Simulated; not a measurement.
# ZrPt: two-dimensional strain map

These are results of an electronic-structure code, DFT PBE, scalar-relativistic, plane waves, PAW, not measurements. Settings: plane waves to 420 eV, k-mesh 14×14×14 (Γ-centred), Gaussian smearing 0.15 eV. Spin–orbit coupling is left out, which can shift energies with elements as heavy as these. No spin polarisation. Energies are free energies at this smearing, counted from the undisturbed cell; pressure is positive in compression.

Reference structure (as given, not relaxed at this level; it stands at 7.5 GPa, and it needn't be the usual structure):

```
CELL_PARAMETERS angstrom
3.31000 0.00000 0.00000
0.00000 3.31000 0.00000
0.00000 0.00000 3.31000
ATOMIC_POSITIONS crystal
Zr 0.50000 0.50000 0.50000
Pt 0.00000 0.00000 0.00000
```

The cell is strained by p along both x and y and by q along z, fractional coordinates fixed. Points are written (p, q).

Energy above the undisturbed cell in meV/atom (a dash: not computed):

```
 p \ q  -0.030  -0.015  0.000  0.015  0.030
-0.030   173.3   129.6   91.9   60.4   35.0
-0.015    92.3       –   35.4      –    0.0
 0.000    35.0       –    0.0      –  -15.7
 0.030   -16.1       –  -13.8      –    4.4
```

Pressure in GPa:

```
 p \ q  -0.030  -0.015  0.000  0.015  0.030
-0.030    29.2    25.0   21.0   17.1   13.6
-0.015    21.0       –   13.8      –    7.3
 0.000    13.8       –    7.5      –    1.8
 0.030     1.8       –   -3.0      –   -7.1
```

Time and hardware: 14 of the runs behind this (PBE single point; inputs of 2 atoms) took 2.8 to 8.1 s of wall time each (median 6.7 s), on one thread (processor not recorded). The program was a development build.
